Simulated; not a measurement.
# P2W (C2/m): reference runs

Aim: a first look at P2W with PBEsol, on the cell as given and on a disturbed one.

Program: an electronic-structure code. These are calculated values, not measurements. Logs are shortened: lines on timing, memory, paths and dates and some standing lists are left out, and cuts for length are marked.

### 1 Starting point

Symmetry: C2/m, No. 12, monoclinic system. The conventional cell has a = 8.500 Å, b = 3.168 Å, c = 7.466 Å, α = 90.00°, β = 119.37°, γ = 90.00°. W (site symmetry m) has 8 P at 2.46 to 2.64 Å as nearest neighbours. P (site symmetry m) is surrounded by 5 W at 2.49 to 2.64 Å and 3 P at 2.76 to 2.78 Å. P (site symmetry m) has 1 P at 2.19 Å and 3 W at 2.46 to 2.48 Å as nearest neighbours.

### 2 Single point, PBEsol

The input, input.yaml:

```yaml
crystal:
  lattice:
    - [4.25, -1.584, 0.0]
    - [4.25, 1.584, 0.0]
    - [-3.6613405039, 0.0, 6.5065921737]
  atoms:
    - { symbol: W, position: [0.1582, 0.1582, 0.7065] }
    - { symbol: W, position: [0.8418, 0.8418, 0.2935] }
    - { symbol: P, position: [0.4012, 0.4012, 0.6032] }
    - { symbol: P, position: [0.5988, 0.5988, 0.3968] }
    - { symbol: P, position: [0.862, 0.862, 0.9759] }
    - { symbol: P, position: [0.138, 0.138, 0.0241] }
hamiltonian:
  xc: pbesol
  pseudopotentials: { kind: paw }
kpoints:
  mp_grid: { grid: [9, 9, 4] }
scf:
  occupations: { method: fermi_dirac, width: 0.05 }
output:
  forces: true
  stress: true
  eigenvalues: true
```

Potentials or basis: built-in PAW.

Command:

```
> dft run input.yaml --threads 2 --pin off --max-ram 5632MiB --backend cpu --events-out ev --progress --plain --runs-dir out
```

What it wrote:

```text
Warning: RAYON_NUM_THREADS=2 ignored (pool sized by the plan → 2); use --threads N
Engine: dft, x86_64-unknown-linux-gnu
Pseudopotentials: kind: paw
Pseudopotential: W, paw, valence charge 14, recommended cutoff 420 eV (normal), W.paw
Pseudopotential: P, paw, valence charge 5, recommended cutoff 420 eV (normal), P.paw
Functional definition: PBEsol
  exchange = pbesol_x
  correlation = pbesol_c
Crystal: 6 atoms, lattice volume = 87.605 Å³
Basis set: ecut = 420 eV, 1737 PW (Γ), exchange–correlation on 64×64×100 points (8 copies of the dense FFT grid, shifted against one another)
Bands: 30, of which v1, the nominal top of the filled ones, is band 24 counted from 1 (23 counted from 0)
Symmetry: 4 space group operations
Space group: C2/m (ITA 12), of the structure as read, at distance tolerance 4.4e-5 Å
k-points: 95 of 324
Non-local potential: W, projectors of the file, l = 0: 3, l = 1: 2, l = 2: 2, l = 3: 1
Non-local potential: P, projectors of the file, l = 0: 2, l = 1: 2, l = 2: 2
PAW form: soft (Blöchl's): semilocal exchange-correlation on the pseudo side does not see the compensation charge
PAW frozen core: W, regenerated for the run's functional, and the local potential with it (the file was generated under x = pbe(κ = 0.804, μ = 0.2195149727645171), c = pbe(β = 0.06672455060314922))
PAW frozen core: P, regenerated for the run's functional, and the local potential with it (the file was generated under x = pbe(κ = 0.804, μ = 0.2195149727645171), c = pbe(β = 0.06672455060314922))
PAW one-centre angular grid: W, 590 points (default); XC on 64 Gauss nodes
PAW one-centre angular grid: P, 110 points (default); XC on 64 Gauss nodes
Initial density: superposition of atomic densities (neutral atoms: chi_scale 0, normalization atom), corrected by the library's trained network
Initial wavefunctions: pseudopotential atomic-orbital guess
Functional: x = pbesol(κ = 0.804, μ = 0.12345679012345678), c = pbesol(β = 0.046)
SCF iter   1: F=—  HF=-23476.194302 eV  |F-HF|=—  |Δ(HF+E_count)|=         —  Δρ=1.02e-2  dr2=1.24e-1  ethr=1.77e-3  ⟨swp⟩=6.3  Hψ=14081  notcnv=0  defer=3
preconditioner: auto → Kerker (q_TF=auto, 2.468 Å⁻¹)  [metal: Δε(μ)=0.015 eV  Ē_g=7.971 eV  σ=0.050 eV  W_gap=0.07  n_scr=20 (ndim 8)  ℏωp=22.4 eV  f_vac=0.000  D(μ)=1.75/eV (n_scr^D=8)]
SCF iter   2: F=—  HF=-23476.172823 eV  |F-HF|=—  |Δ(HF+E_count)|=   2.15e-2  Δρ=4.06e-3  dr2=9.05e-3  ethr=2.58e-4  ⟨swp⟩=2.1  Hψ=4266  notcnv=0  defer=41
SCF iter   3: F=—  HF=-23476.172070 eV  |F-HF|=—  |Δ(HF+E_count)|=   7.53e-4  Δρ=1.62e-3  dr2=1.35e-3  ethr=1.89e-5  ⟨swp⟩=2.6  Hψ=4230  notcnv=0  defer=41
SCF iter   4: F=—  HF=-23476.171970 eV  |F-HF|=—  |Δ(HF+E_count)|=   9.97e-5  Δρ=1.73e-4  dr2=3.35e-5  ethr=2.82e-6  ⟨swp⟩=2.9  Hψ=5155  notcnv=0  defer=41
SCF iter   5: F=—  HF=-23476.171966 eV  |F-HF|=—  |Δ(HF+E_count)|=   3.56e-6  Δρ=4.46e-5  dr2=3.23e-6  ethr=6.99e-8  ⟨swp⟩=2.5  Hψ=4431  notcnv=0  defer=41
SCF iter   6: F=—  HF=-23476.171966 eV  |F-HF|=—  |Δ(HF+E_count)|=   2.81e-7  Δρ=8.02e-6  dr2=1.19e-7  ethr=6.73e-9  ⟨swp⟩=2.3  Hψ=3840  notcnv=0  defer=41
SCF iter   7: F=-23476.171966 eV  HF=-23476.171966 eV  |F-HF|=1.94e-9  |Δ(HF+E_count)|=   9.97e-9  Δρ=1.96e-6  dr2=4.54e-9  ethr=2.08e-10  ⟨swp⟩=6.8  Hψ=11079  notcnv=0
SCF 1 converged in 7 iterations: F = -23476.171966 eV  dr2 = 4.54e-9
SCF converged after 7 iterations
Free energy (F): -23476.171966 eV
Harris-Foulkes:  -23476.171966 eV  (|F-HF|=1.94e-9)
Internal energy: -23476.156120 eV  (E = F + TS)
E sigma→0 (E₀):  -23476.164043 eV
Entropy (-TS):   -0.015847 eV (-2.641 meV/atom)
Fermi energy:    15.630743 eV
--- Per-component energies (eV) ---
  E_band       = -196.898042
  E_kinetic    = 1196.824961
  E_local      = -2143.597255  (includes V_loc(G=0)·N_el)
  E_nonlocal   = 140.171874
  E_hartree    = 812.492698
  E_xc         = -781.408908
  E_vxc        = -729.275566  (∫ρ·V_xc dr)
  E_paw        = -19089.179869  (= ΣΔE_a)
  E_vpaw       = -286.007483  (= ΣTr[D̂ρ^β])
  E_aug_tail   = -0.000108  (compensation charges beyond the density's cutoff)
  E_ewald      = -3612.087480
  E_core_change = 0.627969  (= ΣΔE_core)
  E_smearing   = -0.015847  (= −TS)
  E_closure    = 0.000000  (closes the sum)
  Σ components = -23476.171966   (vs F -23476.171966, Δ=0.00e0)
--- Forces (eV/Å), atoms counted from 1 ---
  atom   1  W      0.00066127     0.00000000    -0.06210338
  atom   2  W     -0.00066127    -0.00000000     0.06210338
  atom   3  P     -0.05477264     0.00000000    -0.15379007
  atom   4  P      0.05477264    -0.00000000     0.15379007
  atom   5  P     -0.08791258     0.00000000    -0.04768026
  atom   6  P      0.08791258    -0.00000000     0.04768026
  max |Σ_I F_I| component: 2.78e-17 eV/Å
--- Stress (GPa, compression-positive) ---
       -2.643331       0.000000       0.270408
        0.000000      -2.579455       0.000000
        0.270408       0.000000      -2.151016
  P = ⅓ Tr σ = -2.4579 GPa (-24.579 kbar)
--- Band table (eV; the first three rows and the last of 95) ---
  k-point 0: bands = ["-58.4911", "-58.4779", "-22.9943", "-22.7670", "-22.7616", "-22.7417", "-22.7363", "-22.7212", "0.1838", "2.5434", "4.7213", "7.0944", "7.8383", "8.9705", "9.1919", "11.8404", "12.0579", "12.0629", "12.3369", "12.6379", "13.3171", "13.4795", "13.8973", "15.3122", "16.0639", "16.6721", "17.3981", "18.5847", "19.2639", "19.5824"]
  k-point 1: bands = ["-58.4910", "-58.4780", "-22.9886", "-22.7709", "-22.7623", "-22.7409", "-22.7356", "-22.7241", "0.3972", "1.9942", "5.1034", "7.0614", "8.0044", "9.1393", "9.4238", "11.0719", "11.7812", "12.1500", "12.2503", "12.7749", "13.3468", "13.4434", "13.8158", "15.4141", "16.3710", "16.5624", "17.6403", "18.7137", "18.8663", "19.6252"]
  k-point 2: bands = ["-58.4910", "-58.4780", "-22.9825", "-22.7756", "-22.7629", "-22.7393", "-22.7350", "-22.7274", "0.8241", "1.3211", "5.3648", "7.0273", "8.4518", "9.1679", "9.6146", "10.4259", "11.7849", "12.0860", "12.2347", "12.6263", "12.6784", "14.0993", "14.1574", "14.5926", "17.1184", "17.3392", "17.6874", "17.9132", "18.2049", "19.2223"]
  k-point 94: bands = ["-58.4899", "-58.4769", "-22.9894", "-22.7927", "-22.7771", "-22.7648", "-22.7397", "-22.7202", "2.2808", "2.5102", "3.6644", "4.3162", "8.1194", "8.6011", "11.4187", "11.5598", "12.1006", "12.3596", "12.3605", "13.2252", "13.3345", "13.8998", "14.4769", "14.6239", "16.3813", "16.5721", "17.5941", "17.8772", "18.2961", "18.6783"]
```

Run time: 11 s. Hardware: 2 threads of AMD EPYC 7R43 (Zen 3), shared host; peak memory 0.51 GiB.

Results:

```yaml
Free_energy: -23476.1720 eV
Pressure: -2.5 GPa
Largest_force: 0.163 eV/Å
Band_gap_on_the_k_mesh: none (metal or under the smearing width)
```

Forces in eV/Å, atoms in the order of the input:
```
W    0.001  0.000 -0.062
W   -0.001  0.000  0.062
P   -0.055  0.000 -0.154
P    0.055  0.000  0.154
P   -0.088  0.000 -0.048
P    0.088  0.000  0.048
```

Caveat: the PAW data sets come from PBE, with cores solved anew for the run's functional, which leaves a small shift of forces and pressure. Spin-orbit coupling is left out, which matters for the levels of W.

### 3 Single point, PBEsol (atoms moved at random, drawn with an rms of 0.05 Å)

The input, input.yaml:

```yaml
crystal:
  lattice:
    - [4.25, -1.584, 0.0]
    - [4.25, 1.584, 0.0]
    - [-3.6613405039, 0.0, 6.5065921737]
  atoms:
    - { symbol: W, position: [0.156078, 0.154105, 0.710368] }
    - { symbol: W, position: [0.832973, 0.845231, 0.292038] }
    - { symbol: P, position: [0.418875, 0.376329, 0.607368] }
    - { symbol: P, position: [0.601251, 0.59774, 0.402428] }
    - { symbol: P, position: [0.873427, 0.855964, 0.971974] }
    - { symbol: P, position: [0.140078, 0.144892, 0.022176] }
hamiltonian:
  xc: pbesol
  pseudopotentials: { kind: paw }
kpoints:
  mp_grid: { grid: [9, 9, 4] }
scf:
  occupations: { method: fermi_dirac, width: 0.05 }
output:
  forces: true
  stress: true
  eigenvalues: true
```

Potentials or basis: built-in PAW.

Command:

```
> dft run input.yaml --threads 2 --pin off --max-ram 5632MiB --backend cpu --events-out ev --progress --plain --runs-dir out
```

What it wrote:

```text
Warning: RAYON_NUM_THREADS=2 ignored (pool sized by the plan → 2); use --threads N
[... 7 set-up lines as earlier in the session ...]
Crystal: 6 atoms, lattice volume = 87.605 Å³
Basis set: ecut = 420 eV, 1737 PW (Γ), exchange–correlation on 64×64×100 points (8 copies of the dense FFT grid, shifted against one another)
Bands: 30, of which v1, the nominal top of the filled ones, is band 24 counted from 1 (23 counted from 0)
Symmetry: 1 space group operations
Space group: P1 (ITA 1), of the structure as read, at distance tolerance 4.4e-5 Å
k-points: 163 of 324 (time reversal used)
[... 3 set-up lines as earlier in the session ...]
[... 27 lines left out ...]
  E_local      = -2136.960588  (includes V_loc(G=0)·N_el)
  E_nonlocal   = 140.271041
  E_hartree    = 809.035314
  E_xc         = -781.455484
  E_vxc        = -729.333941  (∫ρ·V_xc dr)
  E_paw        = -19089.220519  (= ΣΔE_a)
  E_vpaw       = -286.049645  (= ΣTr[D̂ρ^β])
  E_aug_tail   = -0.000109  (compensation charges beyond the density's cutoff)
  E_ewald      = -3615.436588
  E_core_change = 0.627969  (= ΣΔE_core)
  E_smearing   = -0.015282  (= −TS)
  E_closure    = 0.000000  (closes the sum)
  Σ components = -23476.083648   (vs F -23476.083648, Δ=0.00e0)
--- Forces (eV/Å), atoms counted from 1 ---
  atom   1  W      0.53622800    -0.44151804    -0.93059751
  atom   2  W      0.27276274    -0.44341741     0.49846888
  atom   3  P      0.09323536     0.52880325    -0.39563752
  atom   4  P     -0.07591233     0.13761071    -0.16811788
  atom   5  P     -0.26054606     0.25308837     0.46950905
  atom   6  P     -0.56578377    -0.03456599     0.52639160
  max |Σ_I F_I| component: 1.66e-5 eV/Å
--- Stress (GPa, compression-positive) ---
       -2.714113       0.262362      -0.441727
        0.262362      -2.637991      -0.245537
       -0.441727      -0.245537      -0.781328
  P = ⅓ Tr σ = -2.0445 GPa (-20.445 kbar)
--- Band table (eV; the first three rows and the last of 163) ---
  k-point 0: bands = ["-58.4854", "-58.4736", "-22.9849", "-22.7801", "-22.7553", "-22.7402", "-22.7294", "-22.7182", "0.1780", "2.5405", "4.7415", "7.0658", "7.8359", "8.9588", "9.2159", "11.8504", "11.9930", "12.0406", "12.4264", "12.6494", "13.2310", "13.4997", "13.8829", "15.3103", "16.0549", "16.7356", "17.3115", "18.5900", "19.3343", "19.5154"]
  k-point 1: bands = ["-58.4854", "-58.4736", "-22.9783", "-22.7831", "-22.7575", "-22.7417", "-22.7286", "-22.7192", "0.3907", "1.9936", "5.1264", "7.0250", "8.0133", "9.1293", "9.4532", "11.0604", "11.7327", "12.1423", "12.2623", "12.7913", "13.3115", "13.4191", "13.8339", "15.4131", "16.3897", "16.5878", "17.5848", "18.7698", "18.9187", "19.6009"]
  k-point 2: bands = ["-58.4853", "-58.4736", "-22.9713", "-22.7871", "-22.7597", "-22.7425", "-22.7277", "-22.7203", "0.8115", "1.3273", "5.3918", "6.9865", "8.4663", "9.1941", "9.6099", "10.4359", "11.6656", "12.0776", "12.2373", "12.6130", "12.6944", "14.0874", "14.2025", "14.5945", "17.1260", "17.2638", "17.8173", "17.9316", "18.2058", "19.1938"]
  k-point 162: bands = ["-58.4764", "-58.4648", "-23.0085", "-22.9658", "-22.9407", "-22.7550", "-22.7117", "-22.6981", "3.0755", "3.9254", "4.7995", "5.2617", "7.9741", "8.4907", "9.3571", "10.2540", "10.5306", "11.1432", "11.9779", "12.1602", "12.8819", "13.0509", "13.6017", "14.9245", "16.3817", "16.9324", "17.6532", "17.9739", "18.5594", "18.9597"]
```

Wall time 35 s (2 threads of AMD EPYC 7R43 (Zen 3), shared host); peak memory 0.61 GiB.

Results:

```yaml
Free_energy: -23476.0836 eV
Pressure: -2.0 GPa
Largest_force: 1.161 eV/Å
Band_gap_on_the_k_mesh: none (metal or under the smearing width)
```

Forces on the atoms (eV/Å):
```
W    0.536 -0.442 -0.931
W    0.273 -0.443  0.498
P    0.093  0.529 -0.396
P   -0.076  0.138 -0.168
P   -0.261  0.253  0.470
P   -0.566 -0.035  0.526
```

Stress tensor (GPa, compression positive):
```
-2.71  0.26 -0.44
 0.26 -2.64 -0.25
-0.44 -0.25 -0.78
```

Caveat: the PAW data sets come from PBE, with cores solved anew for the run's functional, which leaves a small shift of forces and pressure.
